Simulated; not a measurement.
Crystal: SiO2.

```
CELL_PARAMETERS angstrom
5.06907 0.00000 0.00000
-2.53454 4.38995 0.00000
0.00000 0.00000 8.55849
ATOMIC_POSITIONS crystal
Si 0.33333 0.66667 0.43713
Si 0.33333 0.66667 0.06287
Si 0.66667 0.33333 0.56287
Si 0.66667 0.33333 0.93713
O 0.42126 0.00000 0.00000
O 0.33333 0.66667 0.25000
O 0.66667 0.33333 0.75000
O 0.00000 0.57874 0.50000
O 0.57874 0.57874 0.00000
O 0.57874 0.00000 0.50000
O 0.42126 0.42126 0.50000
O 0.00000 0.42126 0.00000
```

The cell comes from a database or a generator and needn't be the stable form of this composition.

Base run:

| Quantity | Value |
| --- | --- |
| Program | unnamed code |
| Functional | LDA |
| Potentials or basis | all-electron LAPW, scalar-relativistic |
| Cutoff | 518 eV (chosen from the basis error) |
| Basis error allowed | 0.002 eV/atom |
| k mesh | 6 × 6 × 3 |
| Occupations | fermi-dirac, width 0.05 eV |
| Spin | no spin polarisation |

Its results: band gap on the k mesh 5.41 eV, indirect (least direct gap 5.43 eV); pressure -1.3 GPa; largest force 0.049 eV/Å.

The run is repeated on the same cell with these changes: functional from LDA to PBEsol. What comes out?

Band gap on the k mesh 5.63 eV, indirect (least direct gap 5.65 eV); pressure 2.0 GPa; largest force 0.141 eV/Å.

PBEsol binds less tightly than LDA, so the same cell stands under more pressure.

A k mesh can miss the band edges.

Wall-clock times with 12 atoms in the input: PBEsol band structure, 32 s; LDA band structure, 34 s. They ran on 8 threads of AMD EPYC 9R45 (Zen 5). Launch command: `dft run input.yaml --threads 8 --pin off --max-ram 24576MiB --backend cpu --events-out ev --progress --plain --runs-dir out`. Each time covers all that its run computed. The hosts were shared, and the program was a development build.
